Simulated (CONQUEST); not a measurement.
TiSe under changes of volume

One of the cells (17.058 Å³/atom); the others are scaled copies at fixed shape and fractional positions:

```xyz
8
Lattice="3.5590 0.0000 0.0000 0.0000 6.1644 0.0000 0.0000 0.0000 6.2200" Properties=species:S:1:pos:R:3 pbc="T T T"
Se    0.0000    2.0548    1.5550
Se    1.7795    5.1370    1.5550
Se    0.0000    4.1096    4.6650
Se    1.7795    1.0274    4.6650
Ti    0.0000    0.0000    3.1100
Ti    1.7795    3.0822    3.1100
Ti    0.0000    0.0000    0.0000
Ti    1.7795    3.0822    0.0000
```

- Program: CONQUEST 1.3
- Functional: PBE
- Potentials or basis: PseudoDojo NC PBE, DZP, grid of 40 × 72 × 72 points
- k mesh: 8 × 5 × 5
- Occupations: fermi-dirac, width 0.05 eV
- Spin: no spin polarisation

| volume (Å³/atom) | energy over the lowest point (meV/atom) | pressure (GPa) | largest force (eV/Å) |
| --- | --- | --- | --- |
| 16.034 | 96.61 | 17.1 | 0.003 |
| 16.375 | 64.27 | 13.5 | 0.002 |
| 16.716 | 39.32 | 10.1 | 0.001 |
| 17.058 | ? | ? | ? |
| 17.399 | 8.93 | 4.6 | 0.004 |
| 17.740 | 1.97 | 2.1 | 0.001 |
| 18.081 | 0.00 | 0.0 | 0.003 |

Question: What does the run at 17.058 Å³/atom give?

Answer: Energy over the lowest point 21.13 meV/atom; pressure 7.1 GPa; largest force 0.000 eV/Å.

Worked out: A Birch-Murnaghan fit of order 3 (a polynomial in V^(-2/3)) to the other rows has its minimum at 18.07 Å³/atom with B0 = V·E''(V) = 108 GPa and B' = 4.7 at fixed shape and positions, which overstates the stiffness. It gives 21.09 meV/atom at 17.058 Å³/atom, against the run's 21.13, and -dE/dV = 7.1 GPa, against 7.1.

Energies are extrapolated to zero smearing.

Caveats: the basis of atomic orbitals isn't converged, which shifts pressures, moduli and gaps.

Time and hardware: 7 timed runs behind this (PBE equation of state) took 2.6 to 3 min of wall time each (median 3 min), on one thread of Intel Xeon Platinum 8488C (Sapphire Rapids). Launch command: `OMP_NUM_THREADS=1 Conquest`. The hosts were shared with other jobs, which can slow a run.
